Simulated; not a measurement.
**Two states of GdCu5**

```
CELL_PARAMETERS angstrom
4.99558 0.00000 0.00000
-2.49779 4.32630 0.00000
0.00000 0.00000 4.10814
ATOMIC_POSITIONS crystal
Cu 0.50000 0.00000 0.50000
Cu 0.50000 0.50000 0.50000
Cu 0.00000 0.50000 0.50000
Cu 0.33330 0.66670 0.00000
Cu 0.66660 0.33330 0.00000
Gd 0.00000 0.00000 0.00000
```

Method: PBE; PAW, plane waves to 420 eV, 6×6×6 Γ-centred mesh, tetrahedron occupations, atoms fixed.

State A: no moments (no spin polarisation). State B: Gd6 down (collinear spin).

Task: Compare the two self-consistent states.

Result: State B is lower by 1250.7 meV an atom at zero smearing.

```csv
state,free energy (meV/atom),largest moment in a small sphere (μB),net moment (μB/cell),gap on mesh (eV),pressure (GPa),largest force (eV/Å)
A,1250.7,0.00,0.00,metal,3.2,0.00
B,0.0,6.96,7.22,metal,3.1,0.00
```

Origin: a database entry at a rescaled volume. Caveats: empty levels are not fully converged; forces and stress under tetrahedra may miss the slope of the energy; f shells without a U or exact exchange are poorly placed; open f shell without moments.

Time and hardware: of two timed runs behind this (inputs of 6 atoms), the shorter took 5.2 min of wall time and the longer 5.4 min, on one thread (processor not recorded). The program was a development build.
